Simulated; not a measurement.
## H13S2N3O8: which input changes reach the field gradients?

Cell: a measured structure from the Crystallography Open Database (COD), its atoms then relaxed with PBE in this cell.

Space group C2/c (No. 15); a = 15.4290, b = 5.8610, c = 10.1670 Å, β = 101.83°.

```csv
site,Wyckoff,site symmetry,x,y,z
H1,4a,-1,0.0000,0.0000,0.5000
H3,8f,1,0.4596,0.1023,0.6792
H7,8f,1,0.4591,0.3062,0.7935
H11,8f,1,0.7569,0.8567,0.6511
H15,8f,1,0.6545,0.8857,0.5637
H19,8f,1,0.1847,0.1284,0.6349
H23,8f,1,0.6718,0.8524,0.7335
S,8f,1,0.6147,0.6938,0.9551
N31,4e,2,0.5000,0.2050,0.7500
N33,8f,1,0.6920,0.8044,0.6466
O37,8f,1,0.5135,0.6710,0.9400
O41,8f,1,0.6549,0.6770,0.1004
O45,8f,1,0.6301,0.9245,0.9009
O49,8f,1,0.1455,0.0103,0.8765
```

One atom of each set is listed; the run and its k-mesh use a cell of 52 atoms with edges of 8.25, 8.25, 10.17 Å.

Reference run. Level of theory: DFT, PBE, plane waves and PAW, scalar-relativistic, 420 eV cutoff, Γ-centred 4×4×2 k-points, Fermi–Dirac smearing 0.02 eV.

It gives V_zz (10²¹ V/m²) O37 13.58 (η 0.57), H7 3.10 (η 0.01), S 2.20 (η 0.40), among others. Each of these runs changes the input as listed (caps on SCF iterations aside):

A. total_charge: not typed → 1
B. basis.xc_grid: not typed → 1; scf.n_extra_bands: not typed → 1; scf.lower_state_search: not typed → off

(1) Which of these changes matter for the gradients?

## Answers

(1) 

| run | O37 V_zz (η) | H7 V_zz (η) | S V_zz (η) | largest change of a gradient tensor, all atoms | note |
| --- | --- | --- | --- | --- | --- |
| A | 12.57 (0.49) | 3.12 (0.01) | 2.33 (0.22) | 1.81 | converged; cell charge +1 on a uniform background; no gap left; odd number of electrons without spin polarisation |
| B | 13.58 (0.57) | 3.10 (0.01) | 2.20 (0.40) | 0.00 | converged |

Run A moves them most, on O49 (V_zz from 13.39 to 12.38); against its own size the tensor moves most on N33 among sites above 0.3 (by 0.09, V_zz from 0.34 to 0.29).

On the reference run: The lattice is static: at room temperature ammonium may turn and average the couplings of its hydrogen. The database positions were far from equilibrium, so the relaxed structure may not be the compound's real one.

Timing: 3 timed runs behind this (inputs of 52 atoms) needed 96 s to 8.4 min of wall time each, on one thread of Arm Neoverse V1. Launch command: `dft run input.yaml --threads 1 --pin off --max-ram 3072MiB --backend cpu --events-out ev --progress --plain --runs-dir out`. The hosts were shared, so the times are rough. The program was a development build.
